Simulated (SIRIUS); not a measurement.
# Th (Im-3m) in SIRIUS: convergence with wave cutoff

Aim: find how far wave cutoff must go before the results for Th settle, at PBE. This setting moves, with any that are tied to it; all else stays.

All numbers are computed with SIRIUS 7.12.0; they aren't measurements. Logs are shortened: lines on timing, memory, paths and dates and some standing lists are left out, and cuts for length are marked. The log counts tension as positive stress, the text compression.

## (1) The structure

It takes space group Im-3m (No. 229, cubic). Conventional cell: a = 4.110 Å, b = 4.110 Å, c = 4.110 Å, α = 90.00°, β = 90.00°, γ = 90.00°. Around Th (site symmetry m-3m) lie 8 Th at 3.56 Å.

This isn't the form of Th at room conditions, which is fcc.

## (2) With wave cutoff 240 eV

File sirius.json:

```json
{
  "control": {
    "processing_unit": "cpu",
    "verbosity": 2,
    "num_bands_to_print": 19,
    "print_forces": true,
    "print_stress": true
  },
  "parameters": {
    "electronic_structure_method": "pseudopotential",
    "xc_functionals": ["XC_GGA_X_PBE", "XC_GGA_C_PBE"],
    "gk_cutoff": 4.2,
    "pw_cutoff": 8.4,
    "ngridk": [9, 9, 9],
    "shiftk": [0, 0, 0],
    "smearing": "gaussian",
    "smearing_width": 0.0018374661,
    "num_bands": 19,
    "num_mag_dims": 0,
    "num_dft_iter": 100,
    "energy_tol": 1e-08,
    "density_tol": 1e-06
  },
  "iterative_solver": {
    "type": "davidson",
    "min_tolerance": 1e-10
  },
  "mixer": {
    "type": "anderson",
    "beta": 0.7,
    "max_history": 8
  },
  "settings": {
    "tol_ne": 1e-10,
    "pseudo_grid_cutoff": 6.5
  },
  "unit_cell": {
    "lattice_vectors": [
      [-3.883387186106, 3.883387186106, 3.883387186106],
      [3.883387186106, -3.883387186106, 3.883387186106],
      [3.883387186106, 3.883387186106, -3.883387186106]
    ],
    "atom_coordinate_units": "lattice",
    "atom_types": ["Th"],
    "atom_files": {
      "Th": "Th.json"
    },
    "atoms": {
      "Th": [
        [0.0, 0.0, 0.0]
      ]
    }
  }
}
```

Potentials or basis: in-house norm-conserving actinide files, PBE (scalar relativistic).

Run with:

```console
$ upf_to_json Th.upf
$ OMP_NUM_THREADS=1 sirius.scf --input=sirius.json --output=out.json --task=0
```

Run time: 3.2 s. Hardware: 1 thread of AMD EPYC 9R45 (Zen 5), shared host; peak memory 0.18 GiB.

Results:

```
Free energy            : -4439.4233 eV
Pressure               : -2285.3 GPa
Band gap on the k mesh : none (metal or under the smearing width)
```

## (3) With wave cutoff 345.6 eV

Edit sirius.json of step 2 so:

```diff
@@ -11,4 +11,4 @@
     "xc_functionals": ["XC_GGA_X_PBE", "XC_GGA_C_PBE"],
-    "gk_cutoff": 4.2,
-    "pw_cutoff": 8.4,
+    "gk_cutoff": 5.04,
+    "pw_cutoff": 10.08,
     "ngridk": [9, 9, 9],
@@ -38,6 +38,7 @@
     "lattice_vectors": [
-      [-3.883387186106, 3.883387186106, 3.883387186106],
-      [3.883387186106, -3.883387186106, 3.883387186106],
-      [3.883387186106, 3.883387186106, -3.883387186106]
+      [-0.57735026919, 0.57735026919, 0.57735026919],
+      [0.57735026919, -0.57735026919, 0.57735026919],
+      [0.57735026919, 0.57735026919, -0.57735026919]
     ],
+    "lattice_vectors_scale": 6.7262239118,
     "atom_coordinate_units": "lattice",
```

Potentials or basis: in-house norm-conserving actinide files, PBE (scalar relativistic).

Run with:

```console
$ upf_to_json Th.upf
$ OMP_NUM_THREADS=1 sirius.scf --input=sirius.json --output=out.json --task=0
```

It took 5 s on 1 thread of AMD EPYC 9R45 (Zen 5), shared host; peak memory 0.19 GiB.

Results:

| Item | Value |
| --- | --- |
| Free energy | -4646.7586 eV |
| Pressure | -1131.8 GPa |
| Band gap on the k mesh | none (metal or under the smearing width) |

## (4) With wave cutoff 470.4 eV

Edit sirius.json of step 3 so:

```diff
@@ -11,4 +11,4 @@
     "xc_functionals": ["XC_GGA_X_PBE", "XC_GGA_C_PBE"],
-    "gk_cutoff": 5.04,
-    "pw_cutoff": 10.08,
+    "gk_cutoff": 5.88,
+    "pw_cutoff": 11.76,
     "ngridk": [9, 9, 9],
@@ -38,7 +38,6 @@
     "lattice_vectors": [
-      [-0.57735026919, 0.57735026919, 0.57735026919],
-      [0.57735026919, -0.57735026919, 0.57735026919],
-      [0.57735026919, 0.57735026919, -0.57735026919]
+      [-3.883387186106, 3.883387186106, 3.883387186106],
+      [3.883387186106, -3.883387186106, 3.883387186106],
+      [3.883387186106, 3.883387186106, -3.883387186106]
     ],
-    "lattice_vectors_scale": 6.7262239118,
     "atom_coordinate_units": "lattice",
```

Run with:

```console
$ upf_to_json Th.upf
$ OMP_NUM_THREADS=1 sirius.scf --input=sirius.json --output=out.json --task=0
```

Run time: 7.4 s. Hardware: 1 thread of AMD EPYC 9R45 (Zen 5), shared host; peak memory 0.2 GiB.

What came out:

| Property | Result |
| --- | --- |
| Free energy | -4711.6945 eV |
| Pressure | -246.1 GPa |
| Band gap on the k mesh | none (metal or under the smearing width) |

## (5) With wave cutoff 614.4 eV

Edit sirius.json of step 4 so:

```diff
@@ -11,4 +11,4 @@
     "xc_functionals": ["XC_GGA_X_PBE", "XC_GGA_C_PBE"],
-    "gk_cutoff": 5.88,
-    "pw_cutoff": 11.76,
+    "gk_cutoff": 6.72,
+    "pw_cutoff": 13.44,
     "ngridk": [9, 9, 9],
```

Run with:

```console
$ upf_to_json Th.upf
$ OMP_NUM_THREADS=1 sirius.scf --input=sirius.json --output=out.json --task=0
```

Wall time 7 s (1 thread of AMD EPYC 9R45 (Zen 5), shared host); peak memory 0.2 GiB.

What came out:

```yaml
Free_energy: -4719.7855 eV
Pressure: -17.1 GPa
Band_gap_on_the_k_mesh: none (metal or under the smearing width)
```

## (6) With wave cutoff 777.6 eV

Edit sirius.json of step 5 so:

```diff
@@ -11,4 +11,4 @@
     "xc_functionals": ["XC_GGA_X_PBE", "XC_GGA_C_PBE"],
-    "gk_cutoff": 6.72,
-    "pw_cutoff": 13.44,
+    "gk_cutoff": 7.56,
+    "pw_cutoff": 15.12,
     "ngridk": [9, 9, 9],
```

Potentials or basis: in-house norm-conserving actinide files, PBE (scalar relativistic).

Run with:

```console
$ upf_to_json Th.upf
$ OMP_NUM_THREADS=1 sirius.scf --input=sirius.json --output=out.json --task=0
```

It took 15 s on 1 thread of AMD EPYC 9R45 (Zen 5), shared host; peak memory 0.21 GiB.

It converged, with:

* Free energy: -4720.0677 eV
* Pressure: -3.8 GPa
* Band gap on the k mesh: none (metal or under the smearing width)

## (7) With wave cutoff 960 eV

Edit sirius.json of step 6 so:

```diff
@@ -11,4 +11,4 @@
     "xc_functionals": ["XC_GGA_X_PBE", "XC_GGA_C_PBE"],
-    "gk_cutoff": 7.56,
-    "pw_cutoff": 15.12,
+    "gk_cutoff": 8.4,
+    "pw_cutoff": 16.8,
     "ngridk": [9, 9, 9],
@@ -38,6 +38,7 @@
     "lattice_vectors": [
-      [-3.883387186106, 3.883387186106, 3.883387186106],
-      [3.883387186106, -3.883387186106, 3.883387186106],
-      [3.883387186106, 3.883387186106, -3.883387186106]
+      [-0.57735026919, 0.57735026919, 0.57735026919],
+      [0.57735026919, -0.57735026919, 0.57735026919],
+      [0.57735026919, 0.57735026919, -0.57735026919]
     ],
+    "lattice_vectors_scale": 6.7262239118,
     "atom_coordinate_units": "lattice",
```

Run with:

```console
$ upf_to_json Th.upf
$ OMP_NUM_THREADS=1 sirius.scf --input=sirius.json --output=out.json --task=0
```

Run time: 18 s. Hardware: 1 thread of AMD EPYC 9R45 (Zen 5), shared host; peak memory 0.25 GiB.

The run converged. Its results:

```yaml
Free_energy: -4720.0741 eV
Pressure: -3.5 GPa
Band_gap_on_the_k_mesh: none (metal or under the smearing width)
```

## (8) With wave cutoff 1269.6 eV

Edit sirius.json of step 7 so:

```diff
@@ -11,4 +11,4 @@
     "xc_functionals": ["XC_GGA_X_PBE", "XC_GGA_C_PBE"],
-    "gk_cutoff": 8.4,
-    "pw_cutoff": 16.8,
+    "gk_cutoff": 9.66,
+    "pw_cutoff": 19.32,
     "ngridk": [9, 9, 9],
@@ -38,7 +38,6 @@
     "lattice_vectors": [
-      [-0.57735026919, 0.57735026919, 0.57735026919],
-      [0.57735026919, -0.57735026919, 0.57735026919],
-      [0.57735026919, 0.57735026919, -0.57735026919]
+      [-3.883387186106, 3.883387186106, 3.883387186106],
+      [3.883387186106, -3.883387186106, 3.883387186106],
+      [3.883387186106, 3.883387186106, -3.883387186106]
     ],
-    "lattice_vectors_scale": 6.7262239118,
     "atom_coordinate_units": "lattice",
```

Run with:

```console
$ upf_to_json Th.upf
$ OMP_NUM_THREADS=1 sirius.scf --input=sirius.json --output=out.json --task=0
```

Wall time 31 s (1 thread of AMD EPYC 9R45 (Zen 5), shared host); peak memory 0.35 GiB.

It converged, with:

* Free energy: -4720.0745 eV
* Pressure: -3.5 GPa
* Band gap on the k mesh: none (metal or under the smearing width)

## (9) With wave cutoff 1622.4 eV

Edit sirius.json of step 8 so:

```diff
@@ -11,4 +11,4 @@
     "xc_functionals": ["XC_GGA_X_PBE", "XC_GGA_C_PBE"],
-    "gk_cutoff": 9.66,
-    "pw_cutoff": 19.32,
+    "gk_cutoff": 10.92,
+    "pw_cutoff": 21.84,
     "ngridk": [9, 9, 9],
```

Potentials or basis: in-house norm-conserving actinide files, PBE (scalar relativistic).

Run with:

```console
$ upf_to_json Th.upf
$ OMP_NUM_THREADS=1 sirius.scf --input=sirius.json --output=out.json --task=0
```

Standard output:

```text
[... set-up lines left out ...]
[find] | SCF iteration   1 out of 100|
[find] +------------------------------+
[diagonalize] iterative solver tolerance (occupied, empty): 0.0038053 0.0038053
[diagonalize] average number of iterations: 1
[... band energies of this cycle ...]
[find] Charges and magnetic moments
[find] --------------------------------------------------------------------------------
[find] total charge          : 22.000000
[find] Energy
[find] --------------------------------------------------------------------------------
[find] valence_eval_sum               :     -23.84204234
[find] <rho|V^{XC}>                   :     -18.72995990
[find] <rho|E^{XC}>                   :     -17.97742203
[find] <mag|B^{XC}>                   :       0.00000000
[find] <rho|V^{H}>                    :      74.20712923
[find] one-electron contribution      :     -79.31921168 (Ha),    -158.63842335 (Ry)
[find] hartree contribution           :      37.10356462
[find] xc contribution                :     -17.97742203
[find] ewald contribution             :    -113.39256847
[find] PAW contribution               :       0.00000000
[find] smearing (-TS)                 :      -0.00016247
[find] SCF correction                 :       0.12657243
[find] Total energy                   :    -173.45906513 (Ha),    -346.91813026 (Ry)
[find] Free energy (E-TS)             :    -173.45922760 (Ha),    -346.91845520 (Ry)
[find] band gap (eV)                  :       0.00000000
[find] Efermi                         :       0.63663503
[find] iteration : 1, RMS (target) : 1.3746e-02 (1.0000e-06) , energy difference (target) : -2.4800e-03 (1.0000e-08)
[find] | SCF iteration   2 out of 100|
[diagonalize] iterative solver tolerance (occupied, empty): 0.00137463 0.00137463
[diagonalize] average number of iterations: 1
[... levels, occupations and energy terms ...]
[find] Total energy                   :    -173.45935219 (Ha),    -346.91870439 (Ry)
[find] Free energy (E-TS)             :    -173.45950314 (Ha),    -346.91900629 (Ry)
[find] band gap (eV)                  :       0.00000000
[find] Efermi                         :       0.63790158
[find] iteration : 2, RMS (target) : 2.9301e-03 (1.0000e-06) , energy difference (target) : -2.8707e-04 (1.0000e-08)
[find] | SCF iteration   3 out of 100|
[diagonalize] iterative solver tolerance (occupied, empty): 0.000293013 0.000293013
[diagonalize] average number of iterations: 1
[find] Total energy                   :    -173.45938350 (Ha),    -346.91876701 (Ry)
[find] Free energy (E-TS)             :    -173.45953463 (Ha),    -346.91906927 (Ry)
[find] band gap (eV)                  :       0.00000000
[find] Efermi                         :       0.63784667
[find] iteration : 3, RMS (target) : 7.4489e-04 (1.0000e-06) , energy difference (target) : -3.1309e-05 (1.0000e-08)
[find] | SCF iteration   4 out of 100|
[diagonalize] iterative solver tolerance (occupied, empty): 7.44892e-05 7.44892e-05
[diagonalize] average number of iterations: 1.62857
[find] Total energy                   :    -173.45939132 (Ha),    -346.91878264 (Ry)
[... 125 lines left out ...]
[diagonalize] iterative solver tolerance (occupied, empty): 3.06578e-10 3.06578e-10
[diagonalize] average number of iterations: 1.71429
[find] Total energy                   :    -173.45939937 (Ha),    -346.91879875 (Ry)
[find] Free energy (E-TS)             :    -173.45955117 (Ha),    -346.91910234 (Ry)
[... 31 lines left out ...]
[find] --------------------------------------------------------------------------------
[find] total charge          : 22.000000
[find] Energy
[find] --------------------------------------------------------------------------------
[find] valence_eval_sum               :     -23.72183503
[find] <rho|V^{XC}>                   :     -18.72957516
[find] <rho|E^{XC}>                   :     -17.97714092
[find] <mag|B^{XC}>                   :       0.00000000
[find] <rho|V^{H}>                    :      74.19485764
[find] one-electron contribution      :     -79.18711752 (Ha),    -158.37423503 (Ry)
[find] hartree contribution           :      37.09742882
[find] xc contribution                :     -17.97714092
[find] ewald contribution             :    -113.39256847
[find] PAW contribution               :       0.00000000
[find] smearing (-TS)                 :      -0.00015179
[find] SCF correction                 :      -0.00000130
[find] Total energy                   :    -173.45939938 (Ha),    -346.91879876 (Ry)
[find] Free energy (E-TS)             :    -173.45955117 (Ha),    -346.91910234 (Ry)
[find] band gap (eV)                  :       0.00000000
[find] Efermi                         :       0.63778349
[find] iteration : 22, RMS (target) : 4.0858e-07 (1.0000e-06) , energy difference (target) : -1.8239e-09 (1.0000e-08)
[find] bands are converged : true
[find] iterative solver converged : true
[find] converged after 23 SCF iterations!
[find] Charges and magnetic moments
[find] --------------------------------------------------------------------------------
[find] total charge          : 22.000000
[find] Energy
[find] --------------------------------------------------------------------------------
[find] valence_eval_sum               :     -23.72183503
[find] <rho|V^{XC}>                   :     -18.72957516
[find] <rho|E^{XC}>                   :     -17.97714092
[find] <mag|B^{XC}>                   :       0.00000000
[find] <rho|V^{H}>                    :      74.19485764
[find] one-electron contribution      :     -79.18711752 (Ha),    -158.37423503 (Ry)
[find] hartree contribution           :      37.09742882
[find] xc contribution                :     -17.97714092
[find] ewald contribution             :    -113.39256847
[find] PAW contribution               :       0.00000000
[find] smearing (-TS)                 :      -0.00015179
[find] SCF correction                 :      -0.00000130
[find] Total energy                   :    -173.45939938 (Ha),    -346.91879876 (Ry)
[find] Free energy (E-TS)             :    -173.45955117 (Ha),    -346.91910234 (Ry)
[find] band gap (eV)                  :       0.00000000
[find] Efermi                         :       0.63778349
[ground_state] === stress tensor components [kbar] ===
[ground_state] === stress_kin ===
[ground_state] -51669.886587    0.000000   -0.000000
[ground_state]     0.000000-51669.886587    0.000000
[ground_state]    -0.000000    0.000000-51669.886587
[ground_state] === stress_har ===
[ground_state] -15530.594843    0.000000    0.000000
[ground_state]     0.000000-15530.594843   -0.000000
[ground_state]     0.000000   -0.000000-15530.594843
[ground_state] === stress_ewald ===
[ground_state] 47471.053789    0.000000   -0.000000
[ground_state]     0.00000047471.053789   -0.000000
[ground_state]    -0.000000   -0.00000047471.053789
[ground_state] === stress_vloc ===
[ground_state]  2824.330712    0.000000    0.000000
[ground_state]     0.000000 2824.330712   -0.000000
[ground_state]     0.000000   -0.000000 2824.330712
[ground_state] === stress_xc ===
[ground_state]  1155.748665    0.000000   -0.000000
[ground_state]     0.000000 1155.748665    0.000000
[ground_state]    -0.000000    0.000000 1155.748665
[ground_state] === stress_core ===
[ground_state]  5463.462069    0.000000    0.000000
[ground_state]     0.000000 5463.462069    0.000000
[ground_state]     0.000000    0.000000 5463.462069
[ground_state] === stress_nonloc ===
[ground_state] 10321.160177    0.000000    0.000000
[ground_state]     0.00000010321.160177   -0.000000
[ground_state]     0.000000   -0.00000010321.160177
[ground_state] === stress_us_nl ===
[ground_state] 10321.160177    0.000000    0.000000
[ground_state]     0.00000010321.160177   -0.000000
[ground_state]     0.000000   -0.00000010321.160177
[ground_state] === stress_total ===
[ground_state]    35.273982    0.000000   -0.000000
[ground_state]     0.000000   35.273982    0.000000
[ground_state]    -0.000000    0.000000   35.273982
[ground_state] ==== total Forces in Ha/bohr =====
[ground_state] atom:    0, force:       0.0000000      0.0000000      0.0000000
[... 8 lines left out ...]
[ground_state] ==== Ewald forces from ions =====
[ground_state] atom:    0, force:       0.0000000      0.0000000      0.0000000
[~DFT_ground_state] local op. applied: 29790
[~DFT_ground_state] evp. work count: 5976.16
[~DFT_ground_state] number of iterative solver steps: 1573
```

Run time: 40 s. Hardware: 1 thread of AMD EPYC 9R45 (Zen 5), shared host; peak memory 0.44 GiB.

Results:

| Property | Result |
| --- | --- |
| Free energy | -4720.0748 eV |
| Pressure | -3.5 GPa |
| Band gap on the k mesh | none (metal or under the smearing width) |

## (10) The series at a glance

```tsv
wave cutoff	energy less the tightest run, at zero smearing (meV/atom)	pressure (GPa)	SCF cycles	CPU time (s)	peak memory (GiB)
240 eV	280651.05	-2285.25	27	3.2	0.18
345.6 eV	73314.61	-1131.84	21	5	0.19
470.4 eV	8380.00	-246.07	21	7.4	0.2
614.4 eV	289.10	-17.11	23	7	0.2
777.6 eV	7.13	-3.80	25	15	0.21
960 eV	0.76	-3.53	23	18	0.25
1269.6 eV	0.35	-3.53	26	31	0.35
1622.4 eV	0.00	-3.53	23	40	0.44
```

Against the tightest run, the energy stays within 1 meV/atom from 960 eV on; the pressure stays within 0.1 GPa from 960 eV on. The tightest run that finished is the yardstick and may itself not be fully converged.

Caveats: spin-orbit coupling is left out, which moves the levels of the heavy elements.
